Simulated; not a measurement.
**LiPb: what symmetry allows forces and stress to be**

```
Li Pb
1.0
     3.43557    0.00000    0.00000
     0.00000    3.54123    0.00000
     0.00000    0.00000    3.54123
Li Pb
1 1
Direct
  0.52839 0.50000 0.50000
  0.97161 0.00000 0.00000
```

Computed with DFT PBE, scalar-relativistic, plane waves, PAW.

Cutoff 420 eV; k points 10×10×10 on the computed 2-atom cell (Γ-centred); Gaussian smearing, width 0.10 eV; no spin polarisation.

This distorted cell has space group P4mm, with 8 operations.

Question: Without a calculation: in which directions can each atom feel a force?

Answer: A force must be left unchanged by every operation that keeps its atom in place, so it lies in the space that those operations leave fixed. Atoms that the group maps onto each other feel forces of one size.
| atom | site symmetry | operations at the site | equivalent to atom | allowed force (Cartesian) |
| --- | --- | --- | --- | --- |
| Li1 | 4mm | 8 | 1 | along (1.00, 0.00, 0.00) |
| Pb2 | 4mm | 8 | 2 | along (1.00, 0.00, 0.00) |

That leaves 2 independent force components of 6, tied by 1 condition that the forces sum to zero, so 1 remains. A relaxation in this cell that keeps the symmetry moves the atoms in these directions alone.

Question: And the stress tensor?

Answer: It must be invariant under the point group, which leaves 2 independent components: yz, xz, xy vanish; yy = zz.

Question: Do the computed values obey this?

Answer: Yes. Forces (eV/Å):
```
Li1 -0.307  0.000  0.000
Pb2  0.307  0.000  0.000
```

Stress (GPa, compression positive, xx yy zz yz xz xy): 2.61 2.06 2.06 0.00 0.00 0.00. The program imposes the same operations on density, forces and stress, so this confirms the analysis and is no independent test of the calculation.

Spin–orbit coupling is left out, which can shift energies with elements as heavy as these.

Run time: the PBE single point behind this (2 atoms in its input) took 5.2 s of wall time on one thread (processor not recorded). Command: `dft run input.yaml --threads 1 --pin off --max-ram 1331MiB --backend cpu --events-out ev --progress --plain --runs-dir out`. The program was a development build.
